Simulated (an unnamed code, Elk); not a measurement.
ZnNi: near-edge spectrum at the Ni L3 edge

```
CELL_PARAMETERS angstrom
2.69658 0.00000 0.00000
0.00000 2.69658 0.00000
0.00000 0.00000 3.18195
ATOMIC_POSITIONS crystal
Zn 0.50000 0.50000 0.50000
Ni 0.00000 0.00000 0.00000
```

Atoms are numbered in the order listed.

The cell is the one relaxed in the Materials Project (mp-429), not relaxed further here; entries there can be hypothetical.

Spin polarisation is left out, and whether a magnetic state lies lower isn't shown here.

Computed with DFT, PBE, all-electron APW+lo, Dirac cores, scalar-relativistic bands with second-variational spin-orbit coupling (Elk 11.2.3 with local patches).

Sampling and basis: a Γ-centred 12×12×10 k mesh, Fermi–Dirac smearing of 0.272 eV, R·Kmax = 8 on the mean sphere radius, lmax = 10, no spin polarisation; the unnamed code's LAPW agrees with Elk's plain run of this crystal in finding no gap (where the two part, Elk's levels and gaps are left out); second-variational spin–orbit splittings of p shells run somewhat low.

The Ni 2p shell is put among the bands by a local orbital, and Im ε is summed over dipole transitions between independent particles: no core hole and no many-body shifts, Lorentzian width 0.27 eV, then smoothed by a Gaussian of σ = 0.45 eV. The mean is that of the xx, yy and zz components. Energies count from the threshold (the core level to the lowest empty state), 831 eV on the Kohn–Sham scale; measured edges lie higher. Transitions from the deeper spin–orbit partner start 17.3 eV higher and lie outside the range shown. Heights depend on the basis, and the smearing of the occupations adds weight just under the threshold. Peak positions grow less certain, by 1 to 2 eV, past some 12 eV over an onset, and fine ripples come from the finite k mesh.

Question: Where do the distinct peaks (prominence of 5 units or more within the range shown) of the orientation-averaged spectrum lie (height, with the largest as 100)?

Answer: 0.6 eV (100), 4.0 eV (57).

Question: Tabulate the spectrum, scaled to 100 at the maximum of the mean.

Answer: 
| E − threshold (eV) | mean | E ∥ x | E ∥ y | E ∥ z |
| --- | --- | --- | --- | --- |
| -1.4 | 20 | 20 | 20 | 19 |
| -0.5 | 51 | 51 | 51 | 49 |
| 0.4 | 97 | 100 | 100 | 92 |
| 1.4 | 80 | 82 | 82 | 78 |
| 2.3 | 53 | 53 | 53 | 52 |
| 3.2 | 48 | 47 | 47 | 52 |
| 4.2 | 56 | 55 | 55 | 59 |
| 5.1 | 52 | 52 | 52 | 51 |
| 6.0 | 45 | 46 | 46 | 45 |
| 7.0 | 41 | 40 | 40 | 41 |
| 7.9 | 36 | 36 | 36 | 36 |
| 8.8 | 35 | 36 | 36 | 35 |
| 9.7 | 33 | 32 | 32 | 33 |
| 10.7 | 31 | 31 | 31 | 32 |
| 11.6 | 31 | 31 | 31 | 32 |
| 12.5 | 26 | 26 | 26 | 27 |
| 13.5 | 27 | 27 | 27 | 28 |
| 14.4 | 27 | 26 | 26 | 27 |
| 15.3 | 28 | 29 | 29 | 27 |

Wall-clock times with 2 atoms in the input: unnamed code, 20 s, on one thread (processor not recorded). The unnamed code was a development build.
